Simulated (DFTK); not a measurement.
Write the native input for DFTK 0.8.2 that does the following.

| Quantity | Value |
| --- | --- |
| Task | single point |
| Functional | PBEsol |
| Potentials or basis | dojo.nc.sr.pbesol.v0_4_1.standard.upf (PBEsol) |
| Cutoff | 1497 eV |
| k mesh | 6 × 6 × 7 |
| Occupations | fermi-dirac, width 0.05 eV |
| Spin | no spin polarisation |
| Valence electrons | La 11, N 5 |
| SCF tolerance on the density | 1e-06 |

The system is LaN.

```
La N
1.0
     4.45848    0.00000    0.00000
     0.00000    4.45848    0.00000
     0.00000    0.00000    3.75611
La N
2 2
Direct
  0.00000 0.50000 0.73851
  0.50000 0.00000 0.26149
  0.00000 0.00000 0.00000
  0.50000 0.50000 0.00000
```

The cell comes from a database or a generator and needn't be the stable form of this composition.

The input as run:

run.jl

```julia
using DFTK
using PseudoPotentialData
using Unitful, UnitfulAtomic
using LinearAlgebra, Printf
include("save.jl")
disable_threading()

# lattice vectors are the columns
lattice = austrip(1u"Å") * [      4.458485            0.0            0.0;
                      0.0       4.458485            0.0;
                      0.0            0.0       3.756109]
symbols   = [:La, :La, :N, :N]
positions = [[0.0, 0.5, 0.73851],
             [0.5, 0.0, 0.26149],
             [0.0, 0.0, 0.0],
             [0.5, 0.5, 0.0]]
pseudopotentials = PseudoFamily("dojo.nc.sr.pbesol.v0_4_1.standard.upf")
elements = Dict(s => ElementPsp(s, pseudopotentials) for s in unique(symbols))
atoms    = [elements[s] for s in symbols]

build_model(lattice, positions; symmetries=true) =
    model_DFT(lattice, atoms, positions;
              functionals=PBEsol(),
              temperature=austrip(0.05u"eV"),
              smearing=Smearing.FermiDirac(),
              symmetries)
Ecut  = 55.0  # hartree
kgrid = [6, 6, 7]
tol   = 1e-6
to_GPa = ustrip(uconvert(u"GPa", 1u"hartree/bohr^3"))

model = build_model(lattice, positions)
basis = PlaneWaveBasis(model; Ecut, kgrid)
display(basis)
scfres = self_consistent_field(basis;
                               tol,
                               nbandsalg=AdaptiveBands(model; n_bands_converge=21))
display(scfres.energies)
@printf "Fermi level: %.6f eV\n" ustrip(auconvert(u"eV", something(scfres.εF, NaN)))
forces = compute_forces_cart(scfres)
println("Forces (eV/Å)")
for (s, f) in zip(symbols, forces)
    @printf "%-3s %12.6f %12.6f %12.6f\n" s ustrip.(auconvert.(u"eV/Å", f))...
end
stress = compute_stresses_cart(scfres)
println("Stress (GPa)")
display(round.(stress * to_GPa; digits=4))
println("Levels at the first k-point (eV): ", round.(ustrip.(auconvert.(u"eV", scfres.eigenvalues[1][1:scfres.n_bands_converge])); digits=4))
save_scf!(scfres; forces, stress)
```

Potentials or basis: dojo.nc.sr.pbesol.v0_4_1.standard.upf (PBEsol).

Launch:

```sh
$ julia --threads=1 run.jl  # save.jl only writes the numbers to a file and isn't shown; printed stress counts tension as positive; times include loading and compiling
```

It gave:

```
Pressure               : -4.3 GPa
Largest force          : 0.167 eV/Å
Band gap on the k mesh : 1.64 eV, indirect (least direct gap 1.91 eV)
```

Caveat: spin-orbit coupling is left out, which moves the levels of the heavy elements; an odd mesh through Γ misses points on the zone boundary, where band edges often lie.

Run time: 6.5 min on 1 thread of AMD EPYC 9R45 96-Core Processor (Zen 5), on a shared host, peak memory 4 GiB.
